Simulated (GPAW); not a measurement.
# Rh (Fm-3m) in GPAW: settings compared

Aim: see how the results for Rh move with the level of theory and the settings. Levels: PBEsol+D4, PBEsol. Tasks: relaxation of cell and atoms.

All numbers are computed with GPAW 26.7.0; they aren't measurements. Logs are shortened: lines on timing, memory, paths and dates and some standing lists are left out, and cuts for length are marked. The log counts tension as positive stress, the text compression.

## (1) Starting point

It takes space group Fm-3m (No. 225, cubic). The conventional cell has a = 3.796 Å, b = 3.796 Å, c = 3.796 Å, α = 90.00°, β = 90.00°, γ = 90.00°. Around Rh (site symmetry m-3m) lie 12 Rh at 2.68 Å.

## (2) Relaxation of cell and atoms, PBEsol+D4

Contents of run.py:

```python
from ase import Atoms
from ase.calculators.mixing import SumCalculator
from ase.filters import FrechetCellFilter
from ase.io import write
from ase.optimize import BFGS
from dftd4.ase import DFTD4
from gpaw import GPAW, PW, setup_paths

setup_paths.insert(0, '.')

atoms = Atoms(['Rh'],
              cell=[[0.0, 1.89785, 1.89785],
                    [1.89785, 0.0, 1.89785],
                    [1.89785, 1.89785, 0.0]],
              scaled_positions=[[0.0, 0.0, 0.0]],
              pbc=True)

calc = GPAW(mode=PW(600),
            xc='PBEsol',
            kpts={'size': (12, 12, 12), 'gamma': True},
            occupations={'name': 'fermi-dirac', 'width': 0.05},
            nbands=16,
            convergence={'density': 1e-05, 'forces': 0.0001},
            maxiter=150,
            txt='gpaw.txt')
atoms.calc = SumCalculator([calc, DFTD4(method='pbesol')])
opt = BFGS(FrechetCellFilter(atoms), trajectory='relax.traj', logfile='-')
done = opt.run(fmax=0.02, steps=60)
calc.write('gs.gpw')
write('result.traj', atoms)
print('Converged:', done)
print('Cell:', atoms.cell.cellpar().round(4))
print('Volume:', round(atoms.get_volume(), 4))
print(atoms.get_scaled_positions().round(5))
```

Potentials or basis: PAW data sets generated in the run's folder for this functional, pw.

Launch:

```console
> gpaw-setup -f PBEsol Rh
> OMP_NUM_THREADS=1 python run.py
```

gpaw.txt:

```text
__  _  _
 | _ |_)|_||  |
 |__||  | ||/\| - 26.7.0

Input parameters:
  mode=PW(ecut=600.0),
  convergence={'density': 1e-05, 'forces': 0.0001},
  kpts=MonkhorstPack(size=(12, 12, 12), gamma=True),
  maxiter=150,
  nbands=16,
  occupations=Occupations(name='fermi-dirac', width=0.05),
  xc=XC(name='PBEsol')

Diagonalizing LCAO Hamiltonian
Converting LCAO to pw mode

       Rh

Atoms  # Å, Bohr magnetons
|   | symbol |        x |        y |        z |    initial magnetic moments |
|---|--------|----------|----------|----------|-----------------------------|
| 0 |     Rh | 0.000000 | 0.000000 | 0.000000 | ( 0.0000,  0.0000,  0.0000) |

Unit cell  # Å
| periodic |        x |        y |        z |  lengths |    angles |
|----------|----------|----------|----------|----------|-----------|
|      yes | 0.000000 | 1.897850 | 1.897850 | 2.683965 | 60.000000 |
|      yes | 1.897850 | 0.000000 | 1.897850 | 2.683965 | 60.000000 |
|      yes | 1.897850 | 1.897850 | 0.000000 | 2.683965 | 60.000000 |

Number of symmetries: 48
Symmetry operations  # r_c * U_cc + t_c -> r_c
|    | kind |            matrix            |
|----|------|------------------------------|
|  0 |  σ   |  1, 0, 0,  1, 0,-1,  1,-1, 0 |
|  1 |  C2  |  1, 0, 0,  1,-1, 0,  1, 0,-1 |
|  2 |  E   |  1, 0, 0,  0, 1, 0,  0, 0, 1 |
|  3 |  σ   |  1, 0, 0,  0, 0, 1,  0, 1, 0 |
|  4 |  C4  |  1, 0,-1,  1, 0, 0,  1,-1, 0 |
|  5 |  S6  |  1, 0,-1,  1,-1, 0,  1, 0, 0 |
|  6 |  σ   |  1, 0,-1,  0, 1,-1,  0, 0,-1 |
|  7 |  C3  |  1, 0,-1,  0, 0,-1,  0, 1,-1 |
|  8 |  S6  |  1,-1, 0,  1, 0, 0,  1, 0,-1 |
|  9 |  C4  |  1,-1, 0,  1, 0,-1,  1, 0, 0 |
| 10 |  C3  |  1,-1, 0,  0,-1, 1,  0,-1, 0 |
| 11 |  σ   |  1,-1, 0,  0,-1, 0,  0,-1, 1 |
| 12 |  σ   |  0, 1, 0,  1, 0, 0,  0, 0, 1 |
| 13 |  C4  |  0, 1, 0,  0, 1,-1, -1, 1, 0 |
[... 144 lines left out ...]
SCF iterations
|iter     | |      energy | eigst |  dens |force |
|---------|-|-------------|-------|-------|------|
|iter:   1| |   -8.834917 | +0.05 |       |      |
|iter:   2| |   -8.690846 | -2.72 | -1.08 |      |
|iter:   3| |   -8.177311 | -2.03 | -1.14 |      |
|iter:   4| |   -8.172604 | -3.66 | -2.29 |      |
|iter:   5| |   -8.170832c| -3.64 | -2.48 |      |
|iter:   6| |   -8.170828c| -6.25 | -3.54 |      |
|iter:   7| |   -8.170830c| -6.45 | -3.80 |      |
|iter:   8| |   -8.170830c| -7.62c| -5.14c|      |
|iter:   9| |   -8.170830c| -8.46c| -5.80c|-23.50c|

Converged in 9 steps
Energy contributions relative to reference atoms: (reference = -130069.661446)

Energy contributions:
  Kinetic:          -5.638698
  Coulomb:           2.972705
  Zero:             -0.067787
  External:          0.000000
  Xc:               -5.432946
  Entropy:          -0.008208
  Spinorbit:         0.000000
  ----------------------------
  Free energy:      -8.174934
  Extrapolated:     -8.170830
[... 11 lines left out ...]
|          4 |         8.671 |     2.000 |
|          5 |         8.671 |     2.000 |
[... 8 lines left out ...]
|         14 |        43.903 |     0.000 |
|         15 |        44.068 |     0.000 |

No gap
No difference between direct/indirect transitions

Stress tensor  # eV/Ang^3
|         x |        y |         z |
|-----------|----------|-----------|
|  0.009003 | 0.000000 | -0.000000 |
|  0.000000 | 0.009003 |  0.000000 |
| -0.000000 | 0.000000 |  0.009003 |

Forces  # eV/Ang
|       x |        y |       z |
|---------|----------|---------|
| 0.00000 | -0.00000 | 0.00000 |  # Rh   0

Interpolating wave functions to new cell

       Rh

Atoms  # Å, Bohr magnetons
|   | symbol |        x |         y |         z |    initial magnetic moments |
|---|--------|----------|-----------|-----------|-----------------------------|
| 0 |     Rh | 0.000000 | -0.000000 | -0.000000 | ( 0.0000,  0.0000,  0.0000) |

Unit cell  # Å
| periodic |        x |         y |         z |  lengths |    angles |
|----------|----------|-----------|-----------|----------|-----------|
|      yes | 0.000000 |  1.882694 |  1.882694 | 2.662532 | 60.000000 |
|      yes | 1.882694 | -0.000000 |  1.882694 | 2.662532 | 60.000000 |
|      yes | 1.882694 |  1.882694 | -0.000000 | 2.662532 | 60.000000 |

Number of symmetries: 48
Symmetry operations  # r_c * U_cc + t_c -> r_c
|    | kind |            matrix            |
|----|------|------------------------------|
|  0 |  σ   |  1, 0, 0,  1, 0,-1,  1,-1, 0 |
|  1 |  C2  |  1, 0, 0,  1,-1, 0,  1, 0,-1 |
|  2 |  E   |  1, 0, 0,  0, 1, 0,  0, 0, 1 |
|  3 |  σ   |  1, 0, 0,  0, 0, 1,  0, 1, 0 |
|  4 |  C4  |  1, 0,-1,  1, 0, 0,  1,-1, 0 |
|  5 |  S6  |  1, 0,-1,  1,-1, 0,  1, 0, 0 |
|  6 |  σ   |  1, 0,-1,  0, 1,-1,  0, 0,-1 |
|  7 |  C3  |  1, 0,-1,  0, 0,-1,  0, 1,-1 |
|  8 |  S6  |  1,-1, 0,  1, 0, 0,  1, 0,-1 |
|  9 |  C4  |  1,-1, 0,  1, 0,-1,  1, 0, 0 |
| 10 |  C3  |  1,-1, 0,  0,-1, 1,  0,-1, 0 |
| 11 |  σ   |  1,-1, 0,  0,-1, 0,  0,-1, 1 |
| 12 |  σ   |  0, 1, 0,  1, 0, 0,  0, 0, 1 |
| 13 |  C4  |  0, 1, 0,  0, 1,-1, -1, 1, 0 |
[... 144 lines left out ...]
SCF iterations
|iter     | |      energy | eigst |  dens |force |
|---------|-|-------------|-------|-------|------|
|iter:   1| |   -8.183777 | -1.57 |       |      |
|iter:   2| |   -8.179572 | -4.92 | -1.85 |      |
|iter:   3| |   -8.166094 | -3.66 | -1.90 |      |
|iter:   4| |   -8.166460 | -4.97 | -2.76 |      |
|iter:   5| |   -8.166706c| -4.85 | -3.05 |      |
|iter:   6| |   -8.166706c| -7.21 | -4.06 |      |
|iter:   7| |   -8.166707c| -7.80c| -4.34 |      |
|iter:   8| |   -8.166707c| -9.34c| -5.90c|      |
|iter:   9| |   -8.166707c|-10.20c| -6.22c|-24.70c|

Converged in 9 steps
Energy contributions relative to reference atoms: (reference = -130069.661446)

Energy contributions:
  Kinetic:          -3.242526
  Coulomb:           0.993425
  Zero:             -0.073366
  External:          0.000000
  Xc:               -5.840329
  Entropy:          -0.007822
  Spinorbit:         0.000000
  ----------------------------
  Free energy:      -8.170618
  Extrapolated:     -8.166707
[... 11 lines left out ...]
|          4 |         9.004 |     2.000 |
|          5 |         9.004 |     2.000 |
[... 8 lines left out ...]
|         14 |        44.380 |     0.000 |
|         15 |        44.888 |     0.000 |

No gap
No difference between direct/indirect transitions

Stress tensor  # eV/Ang^3
|         x |         y |         z |
|-----------|-----------|-----------|
| -0.036305 | -0.000000 |  0.000000 |
| -0.000000 | -0.036305 | -0.000000 |
|  0.000000 | -0.000000 | -0.036305 |

Forces  # eV/Ang
|       x |       y |        z |
|---------|---------|----------|
| 0.00000 | 0.00000 | -0.00000 |  # Rh   0

Interpolating wave functions to new cell

       Rh

Atoms  # Å, Bohr magnetons
|   | symbol |        x |         y |        z |    initial magnetic moments |
|---|--------|----------|-----------|----------|-----------------------------|
| 0 |     Rh | 0.000000 | -0.000000 | 0.000000 | ( 0.0000,  0.0000,  0.0000) |

Unit cell  # Å
| periodic |         x |        y |         z |  lengths |    angles |
|----------|-----------|----------|-----------|----------|-----------|
|      yes | -0.000000 | 1.883675 |  1.883675 | 2.663918 | 60.000000 |
|      yes |  1.883675 | 0.000000 |  1.883675 | 2.663918 | 60.000000 |
|      yes |  1.883675 | 1.883675 | -0.000000 | 2.663918 | 60.000000 |

Number of symmetries: 48
Symmetry operations  # r_c * U_cc + t_c -> r_c
|    | kind |            matrix            |
|----|------|------------------------------|
|  0 |  σ   |  1, 0, 0,  1, 0,-1,  1,-1, 0 |
|  1 |  C2  |  1, 0, 0,  1,-1, 0,  1, 0,-1 |
|  2 |  E   |  1, 0, 0,  0, 1, 0,  0, 0, 1 |
|  3 |  σ   |  1, 0, 0,  0, 0, 1,  0, 1, 0 |
|  4 |  C4  |  1, 0,-1,  1, 0, 0,  1,-1, 0 |
|  5 |  S6  |  1, 0,-1,  1,-1, 0,  1, 0, 0 |
|  6 |  σ   |  1, 0,-1,  0, 1,-1,  0, 0,-1 |
|  7 |  C3  |  1, 0,-1,  0, 0,-1,  0, 1,-1 |
|  8 |  S6  |  1,-1, 0,  1, 0, 0,  1, 0,-1 |
|  9 |  C4  |  1,-1, 0,  1, 0,-1,  1, 0, 0 |
| 10 |  C3  |  1,-1, 0,  0,-1, 1,  0,-1, 0 |
| 11 |  σ   |  1,-1, 0,  0,-1, 0,  0,-1, 1 |
| 12 |  σ   |  0, 1, 0,  1, 0, 0,  0, 0, 1 |
| 13 |  C4  |  0, 1, 0,  0, 1,-1, -1, 1, 0 |
[... 144 lines left out ...]
SCF iterations
|iter     | |      energy | eigst |  dens |force |
|---------|-|-------------|-------|-------|------|
|iter:   1| |   -8.167480 | -3.89 |       |      |
|iter:   2| |   -8.167465 | -7.26 | -3.04 |      |
|iter:   3| |   -8.167421c| -6.04 | -3.09 |      |
|iter:   4| |   -8.167423c| -7.32 | -3.94 |      |
|iter:   5| |   -8.167424c| -7.18 | -4.23 |      |
|iter:   6| |   -8.167424c| -8.30c| -5.25c|      |
|iter:   7| |   -8.167424c| -8.63c| -5.53c|-25.03c|

Converged in 7 steps
Energy contributions relative to reference atoms: (reference = -130069.661446)

Energy contributions:
  Kinetic:          -3.404263
  Coulomb:           1.126995
  Zero:             -0.072990
  External:          0.000000
  Xc:               -5.813244
  Entropy:          -0.007846
  Spinorbit:         0.000000
  ----------------------------
  Free energy:      -8.171347
  Extrapolated:     -8.167424
[... 11 lines left out ...]
|          4 |         8.982 |     2.000 |
|          5 |         8.982 |     2.000 |
[... 8 lines left out ...]
|         14 |        44.360 |     0.000 |
|         15 |        44.824 |     0.000 |

No gap
No difference between direct/indirect transitions

Stress tensor  # eV/Ang^3
|         x |         y |         z |
|-----------|-----------|-----------|
| -0.033192 | -0.000000 | -0.000000 |
| -0.000000 | -0.033192 | -0.000000 |
| -0.000000 | -0.000000 | -0.033192 |

Forces  # eV/Ang
|        x |       y |        z |
|----------|---------|----------|
| -0.00000 | 0.00000 | -0.00000 |  # Rh   0

# Writing to gs.gpw (mode='')
```

Run time: 43 s. Hardware: 1 thread of Intel Xeon Platinum 8488C (Sapphire Rapids), shared host; peak memory 0.17 GiB.

What came out:

- Free energy: -8.6761 eV
- Relaxed volume: 13.37 Å³/atom
- Relaxed cell: a = 2.664 Å, b = 2.664 Å, c = 2.664 Å, α = 60.00°, β = 60.00°, γ = 60.00°
- Space group after relaxing (to 0.05 Å): Fm-3m (No. 225)
- Energy gained by relaxing: 6.5 meV/atom
- Ionic steps: 3
- Pressure after relaxing: 0.0 GPa
- Band gap on the k mesh: none (metal or under the smearing width)
- Dispersion energy per atom: -0.505 eV

The path:
```
step  energy change (eV)  largest force (eV/Å)  pressure (GPa)  volume (Å³)
   1              0.0000                0.0000           -6.58        13.67
   2             -0.0065                0.0000            0.47        13.35
   3             -0.0065                0.0000           -0.02        13.37
```

Final structure:
```
CELL_PARAMETERS angstrom
0.00000 1.88367 1.88367
1.88367 0.00000 1.88367
1.88367 1.88367 0.00000
ATOMIC_POSITIONS crystal
Rh 0.00000 0.00000 0.00000
```

Caveat: the real-space grid changes only in steps as the cell moves; pairwise dispersion overbinds metals, which lowers pressure and volume.

(Continued in part 2 of 2.)
